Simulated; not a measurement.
# Structure relaxation of BaSnF₄

These are results of DFT PBE, scalar-relativistic, plane waves, PAW, not measurements. Cutoff 420 eV, Γ-centred k mesh, Gaussian smearing, no spin polarisation in the final step.

A relaxed cell is given with its space group left out.

```
CELL_PARAMETERS angstrom
4.43561 0.00000 0.00000
0.00000 4.43561 0.00000
0.00000 0.00000 11.60371
ATOMIC_POSITIONS crystal
Ba 0.00000 0.50000 0.62623
Ba 0.50000 0.00000 0.37377
Sn 0.00000 0.50000 0.14348
Sn 0.50000 0.00000 0.85652
F 0.00000 0.00000 0.80250
F 0.50000 0.50000 0.80250
F 0.50000 0.50000 0.19750
F 0.00000 0.00000 0.19750
F 0.00000 0.00000 0.50000
F 0.50000 0.50000 0.50000
F 0.00000 0.50000 0.32401
F 0.50000 0.00000 0.67599
```

Energies over the elements count from the elements' standard structures at the same level (F₂ as a molecule), with no empirical corrections.

Question: What space group does it have?

Answer: P4/nmm (No. 129). Conventional cell: a = 4.436 Å, c = 11.604 Å. Around Ba lie 4 F at 2.66 Å, 4 F at 3.02 Å, 4 F at 3.19 Å and 1 F at 3.51 Å (next Sn at 4.12 Å); Sn is coordinated by 1 F at 2.09 Å and 4 F at 2.30 Å; F on Wyckoff site f (4 atoms of the primitive cell) has 2 Sn at 2.30 Å (next F at 2.66 Å); F on Wyckoff site b (2 atoms of the primitive cell) is coordinated by 4 Ba at 2.66 Å and 4 F at 3.01 Å (next F at 3.14 Å).

Question: How far does it lie from the elements in energy?

Answer: -3.090 eV/atom.

Question: Is it a metal?

Answer: No, the gap on the 6×6×2 mesh is 3.86 eV.

The final run used a 6×6×2 mesh on its 12-atom cell and 0.02 eV smearing. Weakly bound directions are ill-defined at this level, which has no dispersion term.

Cost: 3 runs of about 4.8 core-minutes in all, on Arm Neoverse V2 (shared hosts).